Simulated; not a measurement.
Li2TiO3 under changes of volume

One of the cells (8.566 Å³/atom); the others are scaled copies at fixed shape and fractional positions:

```
Ti O Li
1.0
     2.57104   -4.28082    0.00000
     2.57104    4.28082    0.00000
    -1.88026    0.00000    4.66976
Ti O Li
2 6 4
Direct
  0.58960 0.41040 0.75000
  0.41040 0.58960 0.25000
  0.00000 0.50000 0.00000
  0.64938 0.79833 0.01119
  0.50000 0.00000 0.50000
  0.35062 0.20167 0.98881
  0.20167 0.35062 0.48881
  0.79833 0.64938 0.51119
  0.24373 0.75627 0.75000
  0.91941 0.08059 0.75000
  0.75627 0.24373 0.25000
  0.08059 0.91941 0.25000
```

The cell comes from a database or a generator and needn't be the stable form of this composition.

| Item | Value |
| --- | --- |
| Program | unnamed code |
| Functional | PBE |
| Potentials or basis | built-in PAW |
| Cutoff | 420 eV (not typed: the program's choice for these potentials) |
| k mesh | 7 × 7 × 6 |
| Occupations | fermi-dirac, width 0.05 eV |
| Spin | no spin polarisation |

| volume (Å³/atom) | energy over the lowest point (meV/atom) | pressure (GPa) | gap on the mesh (eV) | largest force (eV/Å) |
| --- | --- | --- | --- | --- |
| 8.052 | ? | ? | ? | ? |
| 8.223 | 20.30 | 12.7 | 2.65 | 0.590 |
| 8.395 | 9.13 | 8.2 | 2.60 | 0.323 |
| 8.566 | 2.50 | 4.2 | 2.56 | 0.078 |
| 8.737 | 0.00 | 0.6 | 2.51 | 0.155 |
| 8.909 | 1.21 | -2.7 | 2.47 | 0.365 |
| 9.080 | 5.75 | -5.7 | 2.42 | 0.561 |

Problem. What does the run at 8.052 Å³/atom give?

Solution. Energy over the lowest point 36.52 meV/atom; pressure 17.7 GPa; gap on the mesh 2.70 eV; largest force 0.880 eV/Å.

Worked out: A Birch-Murnaghan fit of order 3 (a polynomial in V^(-2/3)) to the other rows has its minimum at 8.77 Å³/atom with B0 = V·E''(V) = 175 GPa and B' = 4.1 at fixed shape and positions, which overstates the stiffness. It gives 36.43 meV/atom at 8.052 Å³/atom, against the run's 36.52, and -dE/dV = 17.6 GPa, against 17.7. A straight line through the other rows of the gap, of slope -2.29 eV per unit of ln V, extrapolates to 2.70 eV, against the run's 2.70.

Energies are extrapolated to zero smearing.

Caveats: odd divisions of the mesh miss points on the zone boundary, where band edges often lie, so the gap on the mesh can be too wide.

A mesh can miss the band edges.

Cost: 7 timed runs behind this (PBE single point; inputs of 12 atoms) needed 5.9 to 8.8 s of wall time each (median 6.5 s), on 4 threads of AMD EPYC 7R43 (Zen 3). Launch command: `dft run input.yaml --threads 4 --pin off --max-ram 11264MiB --backend cpu --events-out ev --progress --plain --runs-dir out`. The hosts were shared, and the program was a development build.
